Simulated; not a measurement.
Superlattices of relaxed bulk Au (Fm-3m, 17.03 Å³/atom, gap on the mesh 0.00 eV) and Pd in the same structure; m/n counts planes of the exchanged element, first for Au. Cell and atoms are relaxed, and the formation energy counts from both relaxed end members.

Theory: DFT PBEsol, scalar-relativistic, plane waves, PAW.

Cutoff 420 eV, Gaussian smearing of 0.10 eV, energies at zero smearing, symmetry of each start kept, no spin polarisation.

```csv
start,atoms,k mesh,formation energy (meV/atom),volume (Å³/atom)
4/4 along [001],8,12×12×4,-17.9,15.77
2/2 along [001],4,12×12×6,-51.4,15.75
5/1 along [001],6,12×12×4,-39.5,16.57
2/1 along [111],3,12×12×6,-53.8,16.16
```

Zero in every row: gap on the mesh (eV).

Spin-orbit coupling is left out, which matters for the bands of heavy elements.

Small energy differences in metals hang on the k mesh (about 10 mJ/m² or 1 to 2 meV/atom on the mesh of the relaxation).

Time and hardware: 8 timed runs behind this took 0.79 s to 1.9 min of wall time each (median 20 s), on 1 to 4 threads of AMD EPYC 7R43 (Zen 3) or Intel Xeon Platinum 8375C (Ice Lake), where recorded. Some hosts were shared, and the program was a development build.
